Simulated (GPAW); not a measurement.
Wanted: an ASE script for a GPAW 26.7.0 run.

```yaml
Task: relaxation of cell and atoms
Functional: PBEsol
Dispersion: D3(BJ)
Potentials_or_basis: PAW data sets generated in the run's folder for this functional
Cutoff: 600 eV
Basis: pw
k_mesh: 10 × 10 × 10
Occupations: fermi-dirac, width 0.05 eV
Spin: no spin polarisation
Maxiter: 150
Optimizer: BFGS
Fmax: 0.02 eV/Å
Max_steps: 60
Convergence: density=1e-05 forces=0.0001
```

Sb:

```
Sb
1.0
    -1.87134    1.87134    1.87134
     1.87134   -1.87134    1.87134
     1.87134    1.87134   -1.87134
Sb
1
Cartesian
  0.0000 0.0000 0.0000
```

This isn't the form of Sb at room conditions, which is rhombohedral.

The input as run:

run.py

```python
from ase import Atoms
from ase.calculators.mixing import SumCalculator
from ase.filters import FrechetCellFilter
from ase.io import write
from ase.optimize import BFGS
from dftd3.ase import DFTD3
from gpaw import GPAW, PW, setup_paths

setup_paths.insert(0, '.')

atoms = Atoms(['Sb'],
              cell=[[-1.8713408863, 1.8713408863, 1.8713408863],
                    [1.8713408863, -1.8713408863, 1.8713408863],
                    [1.8713408863, 1.8713408863, -1.8713408863]],
              scaled_positions=[[0.0, 0.0, 0.0]],
              pbc=True)

calc = GPAW(mode=PW(600),
            xc='PBEsol',
            kpts={'size': (10, 10, 10), 'gamma': True},
            occupations={'name': 'fermi-dirac', 'width': 0.05},
            nbands=15,
            convergence={'density': 1e-05, 'forces': 0.0001},
            maxiter=150,
            txt='gpaw.txt')
atoms.calc = SumCalculator([calc, DFTD3(method='pbesol', damping='d3bj')])
opt = BFGS(FrechetCellFilter(atoms), trajectory='relax.traj', logfile='-')
done = opt.run(fmax=0.02, steps=60)
calc.write('gs.gpw')
write('result.traj', atoms)
print('Converged:', done)
print('Cell:', atoms.cell.cellpar().round(4))
print('Volume:', round(atoms.get_volume(), 4))
print(atoms.get_scaled_positions().round(5))
```

Potentials or basis: PAW data sets generated in the run's folder for this functional, pw.

The run is started by

```console
$ gpaw-setup -f PBEsol Sb
$ OMP_NUM_THREADS=1 python run.py
```

Results of the run:

```
Relaxed volume                         : 24.75 Å³/atom
Relaxed cell                           : a = 3.180 Å, b = 3.180 Å, c = 3.180 Å, α = 109.47°, β = 109.47°, γ = 109.47°
Space group after relaxing (to 0.05 Å) : Im-3m (No. 229)
Energy gained by relaxing              : 16.9 meV/atom
Ionic steps                            : 3
Pressure after relaxing                : 0.1 GPa
Band gap on the k mesh                 : none (metal or under the smearing width)
Dispersion energy per atom             : -0.553 eV
```

Caveat: the real-space grid changes only in steps as the cell moves; pairwise dispersion overbinds metals, which lowers pressure and volume.

Run time: 33 s on 1 thread of Arm Neoverse V1, with other jobs on the host, peak memory 0.16 GiB.
